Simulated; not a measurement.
input.yaml:

```yaml
crystal:
  lattice:
    - [-2.3221894253, 2.3221894253, 9.0790633438]
    - [2.3221894253, -2.3221894253, 9.0790633438]
    - [2.3221894253, 2.3221894253, -9.0790633438]
  atoms:
    - { symbol: La, position: [0.5, 0.0, 0.5] }
    - { symbol: La, position: [0.0, 0.5, 0.5] }
    - { symbol: La, position: [0.3203, 0.3203, 0.0] }
    - { symbol: La, position: [0.6797, 0.6797, 0.0] }
    - { symbol: Sb, position: [0.1377, 0.1377, 0.0] }
    - { symbol: Sb, position: [0.8623, 0.8623, 0.0] }
basis:
  ecutwfc: 420
  ecutrho_ratio: 4
kpoints:
  mp_grid: { grid: [6, 6, 6] }
hamiltonian:
  xc: pbe
scf:
  occupations: { method: gaussian, width: 0.05 }
output:
  forces: true
  stress: true
  eigenvalues: true
relax:
  f_tol: 0.03
  max_steps: 60
  cell: { stress_tol: 0.3 }
```

Launched as:
```sh
dft run input.yaml --threads 4 --pin off --max-ram 8192MiB --backend cpu --events-out ev --progress --plain --runs-dir out
```

The chain of runs began from a cell as deposited in COD, expanded in volume.

Problem. Predict the main results.

Solution. Final volume 32.94 Å³/atom, energy lowered by 0.5 meV/atom, pressure 0.0 GPa, gap on the mesh zero (metallic) (PBE, scalar-relativistic).

What the program printed, in part:

```
Pseudopotentials: kind: paw
Pseudopotential: La, paw, valence charge 11, recommended cutoff 420 eV (normal), La.paw
Pseudopotential: Sb, paw, valence charge 15, recommended cutoff 420 eV (normal), Sb.paw
Crystal: 6 atoms, lattice volume = 195.838 Å³
Basis set: ecut = 420 eV, 3839 PW (Γ), FFT grids on a1+a3, a2+a3, a3, exchange–correlation on 64×64×144 points (8 copies of the dense FFT grid, shifted against one another)
Bands: 45, of which v1, the nominal top of the filled ones, is band 37 counted from 1 (36 counted from 0)
Symmetry: 16 space group operations
Space group: I4/mmm (ITA 139), of the structure as read, at distance tolerance 5.8e-5 Å
k-points: 30 of 216
Initial density: superposition of atomic densities (neutral atoms: chi_scale 0, normalization atom), corrected by the library's trained network
Initial wavefunctions: pseudopotential atomic-orbital guess
Functional: x = pbe(κ = 0.804, μ = 0.21951), c = pbe(β = 0.06672)
```

```
SCF iter   1: F=—  HF=-37974.812422 eV  |F-HF|=—  |Δ(HF+E_count)|=         —  Δρ=3.57e-3  dr2=7.78e-2
SCF iter   2: F=—  HF=-37974.801321 eV  |F-HF|=—  |Δ(HF+E_count)|=   1.11e-2  Δρ=2.02e-3  dr2=1.85e-2
SCF iter   3: F=—  HF=-37974.799171 eV  |F-HF|=—  |Δ(HF+E_count)|=   2.15e-3  Δρ=1.03e-3  dr2=4.94e-3
SCF iter   4: F=—  HF=-37974.798689 eV  |F-HF|=—  |Δ(HF+E_count)|=   4.82e-4  Δρ=2.39e-4  dr2=1.76e-4
SCF iter   5: F=—  HF=-37974.798696 eV  |F-HF|=—  |Δ(HF+E_count)|=   6.83e-6  Δρ=7.56e-5  dr2=2.92e-5
SCF iter   6: F=—  HF=-37974.798845 eV  |F-HF|=—  |Δ(HF+E_count)|=   1.49e-4  Δρ=2.39e-5  dr2=2.83e-6
SCF iter   7: F=—  HF=-37974.798845 eV  |F-HF|=—  |Δ(HF+E_count)|=   2.53e-7  Δρ=6.97e-6  dr2=1.93e-7
SCF iter   8: F=-37974.798845 eV  HF=-37974.798845 eV  |F-HF|=5.50e-9  |Δ(HF+E_count)|=   3.85e-9  Δρ=2.25e-6  dr2=1.28e-8
SCF 1 converged in 8 iterations: F = -37974.798845 eV  dr2 = 1.28e-8
relax step   1: F+E_penalty+E_count = -37974.79884499 eV  Δ(F+E_penalty+E_count) = +0.000e0 eV  max|allowed force component| = 5.284e-2 eV/Å  Δτ_max = 0.0000 Å  P = +0.470 GPa  Ω = 195.838 Å³  (8 SCF iters, dr2 threshold 1.00e-7 eV, accepted)
...
SCF 2 converged in 6 iterations: F = -37974.800811 eV  dr2 = 1.20e-7
SCF 3 converged in 5 iterations: F = -37974.801895 eV  dr2 = 1.43e-7
...
SCF iter   2: F=—  HF=-37974.802035 eV  |F-HF|=—  |Δ(HF+E_count)|=   1.44e-4  Δρ=4.07e-6  dr2=4.28e-8
SCF iter   3: F=—  HF=-37974.802035 eV  |F-HF|=—  |Δ(HF+E_count)|=   3.64e-9  Δρ=1.96e-6  dr2=1.74e-8
SCF iter   4: F=-37974.802035 eV  HF=-37974.802035 eV  |F-HF|=7.20e-10  |Δ(HF+E_count)|=  3.71e-10  Δρ=5.11e-7  dr2=1.46e-9
SCF 4 converged in 4 iterations: F = -37974.802035 eV  dr2 = 1.46e-9
```

```
SCF converged after 4 iterations
Free energy (F): -37974.802035 eV
E sigma→0 (E₀):  -37974.795534 eV
Entropy (-TS):   -0.013003 eV (-2.167 meV/atom)
Fermi energy:    11.365448 eV
--- Per-component energies (eV) ---
  E_band       = -450.539170
  E_kinetic    = 1188.039590
  E_local      = -4690.856156  (includes V_loc(G=0)·N_el)
  E_nonlocal   = 1106.973086
  E_hartree    = 1989.839244
  E_xc         = -836.148102
  E_vxc        = -785.661427  (∫ρ·V_xc dr)
  E_paw        = -30819.237131  (= ΣΔE_a)
  E_vpaw       = -1248.713360  (= ΣTr[D̂ρ^β])
  E_aug_tail   = -0.000004  (compensation charges beyond the density's cutoff)
  E_ewald      = -5913.399560
  E_smearing   = -0.013003  (= −TS)
--- Forces (eV/Å), atoms counted from 1 ---
  atom   1  La     0.00000000     0.00000000     0.00000000
  atom   2  La     0.00000000     0.00000000     0.00000000
  atom   3  La     0.00000000     0.00000000    -0.00204613
  atom   4  La     0.00000000     0.00000000     0.00204613
  atom   5  Sb     0.00000000     0.00000000     0.00098156
  atom   6  Sb     0.00000000     0.00000000    -0.00098156
--- Stress (GPa, compression-positive) ---
        0.002472       0.000000       0.000000
        0.000000       0.002472       0.000000
        0.000000       0.000000      -0.017721
  P = ⅓ Tr σ = -0.0043 GPa (-0.043 kbar)
--- Relaxed structure (3 steps of the walk, 3 accepted, 1 SCFs on fresh bases) ---
  F+E_penalty+E_count = -37974.80203502 eV   max|allowed force component| = 2.046e-3 eV/Å   (the final SCF, on the basis selected at the relaxed cell)
  cell:  # Å, volume = 197.6450 Å³
    - [-2.32903, 2.32903, 9.10910]
    - [2.32903, -2.32903, 9.10910]
    - [2.32903, 2.32903, -9.10910]
  atoms:
    - { symbol: La, position: [0.50000, 0.00000, 0.50000] }
    - { symbol: La, position: [0.00000, 0.50000, 0.50000] }
    - { symbol: La, position: [0.32092, 0.32092, 0.00000] }
    - { symbol: La, position: [0.67908, 0.67908, 0.00000] }
    - { symbol: Sb, position: [0.13773, 0.13773, 0.00000] }
    - { symbol: Sb, position: [0.86227, 0.86227, 0.00000] }
```

It ran for 24 s on 4 threads of Arm Neoverse V1, with other jobs on the host, peak memory 0.73 GiB.

For elements this heavy, spin–orbit coupling would shift levels and gaps; it isn't included here. The k-mesh is coarse, so small energy differences aren't converged.
